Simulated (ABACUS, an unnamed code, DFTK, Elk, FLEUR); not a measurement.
## W: energy against volume and a worked fit

```cif
data_structure
_symmetry_space_group_name_H-M 'Im-3m'
_symmetry_Int_Tables_number 229
_cell_length_a 3.1647
_cell_length_b 3.1647
_cell_length_c 3.1647
_cell_angle_alpha 90.000
_cell_angle_beta 90.000
_cell_angle_gamma 90.000
_cell_volume 31.70
loop_
_atom_site_label
_atom_site_type_symbol
_atom_site_symmetry_multiplicity
_atom_site_Wyckoff_symbol
_atom_site_fract_x
_atom_site_fract_y
_atom_site_fract_z
_atom_site_occupancy
W1 W 2 a 0.00000 0.00000 0.00000 1
```

The cell was scaled at fixed shape and fractions and run with ABACUS, PseudoDojo NC SR 0.4.1 PBE standard, plane waves, cutoff 1007 eV; PBE, k mesh 12 × 12 × 12 on the cell of 1 atom, fermi-dirac occupations of 0.05 eV, no spin polarisation, no spin-orbit coupling. Energies are those that the program minimises, any entropy of the smearing included. For a metal such a mesh isn't converged to the digits shown.

| V (Å³/atom) | energy over the lowest row (meV/atom) |
| --- | --- |
| 14.8967 | 104.80 |
| 15.2137 | 56.71 |
| 15.5306 | 24.12 |
| 15.8476 | 5.65 |
| 16.1646 | 0.00 |
| 16.4815 | ? |
| 16.7985 | 22.65 |

Question: Fit the third-order Birch-Murnaghan form, give V0, B0 and B′, and predict the energy left open.

Answer: With y = (V0/V)^(2/3), E = E0 + (9 V0 B0/16) [(y - 1)³ B′ + (y - 1)² (6 - 4y)]. Least squares through the rows shown give V0 = 16.1546 Å³/atom, E0 = -0.01 meV, B0 = 301.3 GPa (1 eV/Å³ = 160.218 GPa) and B′ = 3.80, with a largest miss of 0.01 meV. At V = 16.4815 the form with these constants gives 6.01 meV; the run gave 6.03 meV an atom. Other set-ups at this level, from all their volumes (Å³/atom, GPa): unnamed code, unnamed-code PAW (earlier soft set): V0 16.149, B0 300.8; DFTK, PseudoDojo SR PBE 0.4.1 standard (PBE): V0 16.153, B0 301.3; Elk, all-electron APW+lo, large basis: V0 16.154, B0 298.8; FLEUR, all-electron, FLAPW: V0 16.155, B0 299.8. Measured volume: 15.8 Å³/atom (arxiv:2311.02034), so the fit lies +2.2 % from it. The runs are for a static lattice.

The fit describes a stiff metal whose energy rises faster on compression than on expansion: equal volume steps either side of the 16.1646 Å³ row cost 24.12 and 22.65 meV. The stiffness comes from the roughly half-filled 5d band of tungsten, in which bonding states are largely occupied and antibonding ones largely empty, so cohesion is near its strongest within the 5d series. Squeezing the atoms further raises the kinetic energy and core overlap faster than it gains d bonding.

The all-electron volumes of 16.154 and 16.155 Å³ all but coincide with the fitted one, so the pseudopotential is an unlikely source of the +2.2 % excess over experiment. That excess more probably reflects the tendency of PBE to underbind 5d metals. Lattice vibrations wouldn't remove it, since zero-point motion and thermal expansion would normally enlarge the calculated volume further. The close prediction of the open row supports interpolation near equilibrium, but doesn't test the equation of state under strong compression.

Wall-clock: PBE equation of state in the unnamed code, 6.5 s on one thread. Time covers all that its run computed. The hosts were shared, and the unnamed code was a development build.
